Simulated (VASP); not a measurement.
# HgS (Fm-3m) in VASP: notebook

One crystal, HgS, is run at these levels: PBEsol; tasks: single point.

All numbers are computed with VASP 6.6.1; they aren't measurements. Logs are shortened: lines on timing, memory, paths and dates and some standing lists are left out, and cuts for length are marked.

### Step 1. Starting point

Symmetry: Fm-3m, No. 225, cubic system. The conventional cell has a = 5.655 Å, b = 5.655 Å, c = 5.655 Å, α = 90.00°, β = 90.00°, γ = 90.00°. Around Hg (site symmetry m-3m) lie 6 S at 2.83 Å. S (site symmetry m-3m) is surrounded by 6 Hg at 2.83 Å.

Measurements of this composition are mostly on another form, of space group No. 152.

### Step 2. Single point, PBEsol

INCAR reads:

```
SYSTEM = HgS
ALGO     = Normal         ! electronic algorithm
EDIFF    = 1E-6           ! SCF threshold, eV
ENCUT    = 520            ! plane-wave cutoff, eV
GGA      = PS             ! functional
ISIF     = 2              ! what is computed and relaxed
ISMEAR   = -1             ! smearing method
LASPH    = .TRUE.         ! aspherical terms in the spheres
LCHARG   = .FALSE.        ! write CHGCAR
LREAL    = .FALSE.        ! projectors in reciprocal space
LWAVE    = .FALSE.        ! write WAVECAR
NBANDS   = 16             ! bands
NELM     = 100            ! most SCF steps
PREC     = Accurate       ! precision mode
SIGMA    = 0.01           ! smearing width, eV
```

KPOINTS reads:

```
k-points
0
G
  6 6 6
  0 0 0
```

POSCAR reads:

```
HgS
1.0
    0.0000000000      2.8274898036      2.8274898036
    2.8274898036      0.0000000000      2.8274898036
    2.8274898036      2.8274898036      0.0000000000
Hg S
1 1
Direct
    0.0000000000      0.0000000000      0.0000000000
    0.5000000000      0.5000000000      0.5000000000
```

Potentials or basis: VASP PAW PBE potentials, release 64 (Hg, S).

Launch:

```console
cat potpaw_PBE.64/Hg/POTCAR potpaw_PBE.64/S/POTCAR > POTCAR
mpirun -np 1 vasp_std > vasp.out
```

OUTCAR:

```text
SYSTEM = HgS
   EDIFF = 1E-6
   ENCUT = 520
   GGA = PS
   ISIF = 2
   ISMEAR = -1
   LASPH = .TRUE.
   LREAL = .FALSE.
   NELM = 100
   PREC = Accurate

 ion  position               nearest neighbor table
   1  0.000  0.000  0.000-   2 2.83   2 2.83   2 2.83   2 2.83   2 2.83   2 2.83
   2  0.500  0.500  0.500-   1 2.83   1 2.83   1 2.83   1 2.83   1 2.83   1 2.83

  LATTYP: Found a face centered cubic cell.
 ALAT       =     5.6549796072

  Lattice vectors:

 A1 = (   0.0000000000,   2.8274898036,   2.8274898036)
 A2 = (   2.8274898036,   0.0000000000,   2.8274898036)
 A3 = (   2.8274898036,   2.8274898036,   0.0000000000)

Analysis of symmetry for initial positions (statically):
=====================================================================
 Subroutine PRICEL returns:
 Original cell was already a primitive cell.

 Routine SETGRP: Setting up the symmetry group for a
 face centered cubic supercell.

 Subroutine GETGRP returns: Found 48 space group operations
 (whereof 48 operations were pure point group operations)
 out of a pool of 48 trial point group operations.

The static configuration has the point symmetry O_h .

Analysis of symmetry for dynamics (positions and initial velocities):
=====================================================================
 Subroutine PRICEL returns:
 Original cell was already a primitive cell.

 Routine SETGRP: Setting up the symmetry group for a
 face centered cubic supercell.

 Subroutine GETGRP returns: Found 48 space group operations
 (whereof 48 operations were pure point group operations)
 out of a pool of 48 trial point group operations.

The dynamic configuration has the point symmetry O_h .

 Subroutine INISYM returns: Found 48 space group operations
 (whereof 48 operations are pure point group operations),
 and found     1 'primitive' translations

----------------------------------------------------------------------------------------

                                     Primitive cell

  volume of cell :      45.2099

  direct lattice vectors                    reciprocal lattice vectors
     0.000000000  2.827489804  2.827489804    -0.176835297  0.176835297  0.176835297
     2.827489804  0.000000000  2.827489804     0.176835297 -0.176835297  0.176835297
     2.827489804  2.827489804  0.000000000     0.176835297  0.176835297 -0.176835297

  length of vectors
     3.998674428  3.998674428  3.998674428     0.306287719  0.306287719  0.306287719

  position of ions in fractional coordinates (direct lattice)
     0.000000000  0.000000000  0.000000000
     0.500000000  0.500000000  0.500000000

  ion indices of the primitive-cell ions
   primitive index   ion index
                 1           1
                 2           2

----------------------------------------------------------------------------------------

 KPOINTS: k-points

Automatic generation of k-mesh.
 Grid dimensions read from file:
 generate k-points for:    6    6    6

 Generating k-lattice:

  Cartesian coordinates                     Fractional coordinates (reciprocal lattice)
    -0.029472550  0.029472550  0.029472550     0.166666667  0.000000000  0.000000000
     0.029472550 -0.029472550  0.029472550     0.000000000  0.166666667  0.000000000
     0.029472550  0.029472550 -0.029472550     0.000000000  0.000000000  0.166666667

  Length of vectors
     0.051047953  0.051047953  0.051047953

  Shift w.r.t. Gamma in fractional coordinates (k-lattice)
     0.000000000  0.000000000  0.000000000

 Subroutine IBZKPT returns following result:
 ===========================================

 Found     16 irreducible k-points:

 Following reciprocal coordinates:
            Coordinates               Weight
  0.000000  0.000000  0.000000      1.000000
  0.166667  0.000000  0.000000      8.000000
  0.333333  0.000000  0.000000      8.000000
  0.500000  0.000000  0.000000      4.000000
  0.166667  0.166667  0.000000      6.000000
  0.333333  0.166667  0.000000     24.000000
[... 8 lines left out ...]
 -0.333333  0.333333  0.166667     24.000000
 -0.333333  0.500000  0.166667     12.000000
   k-points           NKPTS =     16   k-points in BZ     NKDIM =     16   number of bands    NBANDS=     16
   number of dos      NEDOS =    301   number of ions     NIONS =      2
   total plane-waves  NPLWV =  27000
   dimension x,y,z NGX =    30 NGY =   30 NGZ =   30
   dimension x,y,z NGXF=    60 NGYF=   60 NGZF=   60
   ions per type =               1   1
   NGX,Y,Z   is equivalent  to a cutoff of  12.47, 12.47, 12.47 a.u.
   NGXF,Y,Z  is equivalent  to a cutoff of  24.95, 24.95, 24.95 a.u.
 SYSTEM =  HgS
   PREC   = accura    normal or accurate (medium, high low for compatibility)
   ISTART =      0    job   : 0-new  1-cont  2-samecut
   ICHARG =      2    charge: 1-file 2-atom 10-const
   ISPIN  =      1    spin polarized calculation?
   LNONCOLLINEAR =      F non collinear calculations
   LSORBIT =      F    spin-orbit coupling
   LASPH  =      T    aspherical Exc in radial PAW
   ENCUT  =  520.0 eV  38.22 Ry    6.18 a.u.   7.43  7.43  7.43*2*pi/ulx,y,z
   NELM   =    100;   NELMIN=  2; NELMDL= -5     # of ELM steps
   EDIFF  = 0.1E-05   stopping-criterion for ELM
   LREAL  =      F    real-space projection
   EDIFFG = 0.1E-04   stopping-criterion for IOM
   NSW    =      0    number of steps for IOM
   IBRION =     -1    ionic relax: 0-MD 1-quasi-New 2-CG
   NFREE  =      0    steps in history (QN), initial steepest desc. (CG)
   ISIF   =      2    stress and relaxation
   ISYM   =      2    0-nonsym 1-usesym 2-fastsym
   POTIM  = 0.5000    time-step for ionic-motion
   TEBEG  =    0.0;   TEEND  =   0.0 temperature during run
   PSTRESS=    0.0 pullay stress
   NELECT =      18.0000    total number of electrons
   NUPDOWN=      -1.0000    fix difference up-down
   EMIN   =  10.00;   EMAX   =-10.00  energy-range for DOS
   EFERMI =   0.00;   METHOD = LEGACY
   ISMEAR =    -1;   SIGMA  =   0.01  broadening in eV -4-tet -1-fermi 0-gaus
   EFERMI_NEDOS =   21; number of points for ismear=-14 and -15
   IALGO  =     38    algorithm
   IMIX   =      4    mixing-type and parameters
     AMIX     =   0.40;   BMIX     =  1.00
     AMIX_MAG =   1.60;   BMIX_MAG =  1.00
  volume/ion in A,a.u.               =      22.60       152.55
  Fermi-wavevector in a.u.,A,eV,Ry     =   1.204355  2.275901 19.734865  1.450472
  Thomas-Fermi vector in A             =   2.340083
   LORBIT       =      0    0 simple, 1 ext, 2 COOP (PROOUT), +10 PAW based schemes
   GGA     = PS    functional components
   LHFCALC =     F    Hartree Fock is set to
   AEXX    =    0.0000 exact exchange contribution
   IVDW    =     0    specifies the selected vdW correction
   LEPSILON=     F    determine dielectric tensor
   LRPA    =     F    only Hartree local field effects (RPA)
 non-spin polarized calculation
  energy-cutoff  :      520.00
  volume of cell :       45.21
 maximum number of plane-waves:      1243
 NGX is ok and might be reduce to    30
   NGX = 15   NGY = 15   NGZ = 15

 number of electron      18.0000002 magnetization

 Free energy of the ion-electron system (eV)
  ---------------------------------------------------
  ext. energy  EPLUGINS =         0.00000000
  ---------------------------------------------------
  free energy    TOTEN  =        -4.90654647 eV

  energy without entropy =       -4.90546179  energy(sigma->0) =       -4.90600413

 E-fermi :   2.6717     XC(G=0): -10.3227

 val. band max:        2.5913146927   @ k =  -0.3333   0.1667   0.0000
 cond. band min:       2.6887771533   @ k =   0.5000   0.3333   0.0000
 fundamental gap:      0.0974624606
 Fermi energy:         2.6717065444

 k-point     1 :       0.0000    0.0000    0.0000
  band No.  band energies     occupation
      1     -10.2654      2.00000
      2      -3.4712      2.00000
      3      -3.4712      2.00000
      4      -3.4712      2.00000
      5      -3.4678      2.00000
      6      -3.4678      2.00000
[... 8 lines left out ...]
     15      13.1807      0.00000
     16      13.1867      0.00000

 k-point     2 :       0.1667    0.0000    0.0000
  band No.  band energies     occupation
      1     -10.0487      2.00000
      2      -3.6106      2.00000
      3      -3.6106      2.00000
      4      -3.5379      2.00000
      5      -3.3996      2.00000
      6      -3.3996      2.00000
[... 8 lines left out ...]
     15      12.9541      0.00000
     16      12.9541      0.00000

 k-point     3 :       0.3333    0.0000    0.0000
  band No.  band energies     occupation
      1      -9.5367      2.00000
      2      -3.8948      2.00000
      3      -3.8646      2.00000
      4      -3.8646      2.00000
      5      -3.2524      2.00000
      6      -3.2524      2.00000
[... 8 lines left out ...]
     15      14.0054      0.00000
     16      14.0054      0.00000

 k-point     4 :       0.5000    0.0000    0.0000
  band No.  band energies     occupation
      1      -9.2199      2.00000
      2      -4.2662      2.00000
      3      -3.9795      2.00000
      4      -3.9795      2.00000
      5      -3.1760      2.00000
      6      -3.1760      2.00000
[... 8 lines left out ...]
     15      14.9380      0.00000
     16      14.9380      0.00000
[... 172 lines left out ...]
 k-point    14 :       0.5000    0.3333    0.1667
  band No.  band energies     occupation
      1      -9.3803      2.00000
      2      -3.8306      2.00000
      3      -3.7314      2.00000
      4      -3.6016      2.00000
      5      -3.2091      2.00000
      6      -3.1120      2.00000
[... 8 lines left out ...]
     15      15.8272      0.00000
     16      16.8713      0.00000

 k-point    15 :      -0.3333    0.3333    0.1667
  band No.  band energies     occupation
      1      -9.2494      2.00000
      2      -3.8811      2.00000
      3      -3.6250      2.00000
      4      -3.5703      2.00000
      5      -3.1370      2.00000
      6      -3.0208      2.00000
[... 8 lines left out ...]
     15      14.5794      0.00000
     16      16.5754      0.00000

 k-point    16 :      -0.3333    0.5000    0.1667
  band No.  band energies     occupation
      1      -9.2945      2.00000
      2      -3.6609      2.00000
      3      -3.6265      2.00000
      4      -3.3547      2.00000
      5      -3.0795      2.00000
      6      -2.7120      2.00000
[... 8 lines left out ...]
     15      15.6273      0.00000
     16      16.5755      0.00000

------------------------ aborting loop because EDIFF is reached ----------------------------------------

  FORCE on cell =-STRESS in cart. coord.  units (eV):
  Direction    XX          YY          ZZ          XY          YZ          ZX
  --------------------------------------------------------------------------------------
  -------------------------------------------------------------------------------------
  Total       -1.7617755     -1.7617755     -1.7617755      0.0000000      0.0000000      0.0000000
  in kB      -62.4349852    -62.4349852    -62.4349852      0.0000000      0.0000000      0.0000000
  external PRESSURE =     -62.4349852 kB  Pullay stress =       0.0000000 kB

 VOLUME and BASIS-vectors are now :
 -----------------------------------------------------------------------------
  energy-cutoff  :      520.00
  volume of cell :       45.21
      direct lattice vectors                 reciprocal lattice vectors
     0.000000000  2.827489804  2.827489804    -0.176835297  0.176835297  0.176835297
     2.827489804  0.000000000  2.827489804     0.176835297 -0.176835297  0.176835297
     2.827489804  2.827489804  0.000000000     0.176835297  0.176835297 -0.176835297

 POSITION                                       TOTAL-FORCE (eV/Angst)
 -----------------------------------------------------------------------------------
      0.00000      0.00000      0.00000        -0.000000     -0.000000     -0.000000
      2.82749      2.82749      2.82749         0.000000      0.000000      0.000000
 -----------------------------------------------------------------------------------
    total drift:                               -0.000000      0.000000      0.000000

  FREE ENERGIE OF THE ION-ELECTRON SYSTEM (eV)
  ---------------------------------------------------
  free  energy   TOTEN  =        -4.9065464715 eV

  energy  without entropy=       -4.9054617870  energy(sigma->0) =       -4.90600413
```

It took 9.9 s on 1 thread of AMD EPYC 9R14 (Zen 4), shared host; peak memory 0.14 GiB.

Results:

```
Free energy            : -4.9065 eV
Pressure               : -6.2 GPa
Band gap on the k mesh : none (metal or under the smearing width)
```

Caveat: the PAW data sets were made with another functional, which shifts forces and pressure a little.

### Step 3. Single point, PBEsol

This run uses another cell than the first one, of 20.43 Å³/atom, 0.904 times its volume.

INCAR reads:

```
SYSTEM = HgS
ALGO = Normal ; EDIFF = 1E-7
ENCUT = 520 ; GGA = PS
ISIF = 2 ; ISMEAR = -1
LASPH = .TRUE. ; LCHARG = .FALSE.
LREAL = .FALSE. ; LWAVE = .FALSE.
NBANDS = 16 ; NELM = 100
PREC = Accurate ; SIGMA = 0.01
```

KPOINTS is that of step 2.

POSCAR reads:

```
HgS
1.0
    0.0000000000      2.7337946267      2.7337946267
    2.7337946267      0.0000000000      2.7337946267
    2.7337946267      2.7337946267      0.0000000000
Hg S
1 1
Direct
    0.0000000000      0.0000000000      0.0000000000
    0.5000000000      0.5000000000      0.5000000000
```

Potentials or basis: VASP PAW PBE potentials, release 64 (Hg, S).

Launch:

```console
cat potpaw_PBE.64/Hg/POTCAR potpaw_PBE.64/S/POTCAR > POTCAR
mpirun -np 1 vasp_std > vasp.out
```

Run time: 11 s. Hardware: 1 thread of AMD EPYC 9R14 (Zen 4), shared host; peak memory 0.14 GiB.

The run converged. Its results:

```yaml
Free_energy: -4.9959 eV
Pressure: 0.2 GPa
Band_gap_on_the_k_mesh: none (metal or under the smearing width)
```

Levels at points of the mesh, in eV from the Fermi level:
```csv
k point,band 5,band 6,band 7,band 8,band 9,band 10,band 11,band 12,band 13,band 14
"(0.00, 0.00, 0.00)",-6.49,-6.49,-1.43,-1.43,-1.43,-0.83,9.51,9.51,9.51,10.52
"(0.50, 0.00, 0.00)",-6.10,-6.10,-5.12,0.13,0.13,2.86,5.06,5.38,5.38,12.17
"(0.50, 0.50, 0.00)",-5.98,-5.27,-4.90,-2.80,-2.80,-1.88,6.46,9.17,10.78,10.78
```

Caveat: the PAW data sets were made with another functional, which shifts forces and pressure a little. The run has no spin-orbit coupling, so splittings on Hg are missing.
